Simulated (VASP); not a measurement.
The system is CsI.

```
Cs I
1.0
     0.00000    3.85230    3.85230
     3.85230    0.00000    3.85230
     3.85230    3.85230    0.00000
Cs I
1 1
Cartesian
  0.0000 0.0000 0.0000
  3.8523 3.8523 3.8523
```

The cell comes from a database or a generator and needn't be the stable form of this composition.

The cell isn't the ideal one: volume scaled by 0.96.

Base run:

| Item | Value |
| --- | --- |
| Program | VASP 6.6.1 |
| Functional | r2SCAN |
| Potentials or basis | VASP PAW PBE potentials, release 64 (Cs_sv, I) |
| Cutoff | 520 eV |
| k mesh | 6 × 6 × 6 |
| Occupations | gaussian, width 0.025 eV |
| Spin | no spin polarisation |

Its results: band gap on the k mesh 4.53 eV, direct; pressure 0.4 GPa.

The run is repeated on the same cell with these changes: functional from r2SCAN to PBE; occupations from gaussian, width 0.025 eV to fermi-dirac, width 0.05 eV. What comes out?

Band gap on the k mesh 3.98 eV, direct; pressure 0.6 GPa.

Caveats: spin-orbit coupling is left out, which moves the levels of the heavy elements; the PAW data sets were made with another functional, which shifts forces and pressure a little (some runs).

A k mesh can miss the band edges.

Wall times with 2 atoms in the input: PBE single point, 44 s on one MPI rank of AMD EPYC 7R43 (Zen 3); r2SCAN single point, 97 s on one MPI rank of Intel Xeon Platinum 8375C (Ice Lake). Launch command: `mpirun -np 1 vasp_std > vasp.out`. Each time covers all that its run computed. The hosts were shared with other jobs.
